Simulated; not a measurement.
## Calculated electrostatic potentials at the F nuclei for LaF₃

Cell: a COD entry, ions relaxed with PBE at fixed cell.

Space group P6_3/mmc (No. 194); a = 4.1480, c = 7.3540 Å, γ = 120.00°.

```csv
site,Wyckoff,site symmetry,x,y,z
La,2c,-6m2,0.3333,0.6667,0.2500
F3,2b,-6m2,0.0000,0.0000,0.2500
F5,4f,3m.,0.3333,0.6667,0.5793
```

One atom of each set is listed.

Computed with an electronic-structure code: DFT, PBE, plane waves and PAW, scalar-relativistic, 420 eV cutoff, Γ-centred 5×5×3 k-points, Fermi–Dirac smearing 0.02 eV.

The potential at a nucleus is that of all electrons and the other nuclei. A higher potential binds the core electrons more strongly, so differences between sites of one element are the initial-state part of core-level shifts.

(1) Rank the F sites by the potential at the nucleus, lowest first, and give each against the lowest.
A. F5: 4 La at 2.42–2.70 Å
B. F3: 3 La at 2.39 Å

Results:

(1) A (0.00 V), B (0.65 V).

Cost: the run behind this (8 atoms in its input) took 14 s of wall time on one thread of Arm Neoverse V1. The host was shared, so the time is rough. The program was a development build.
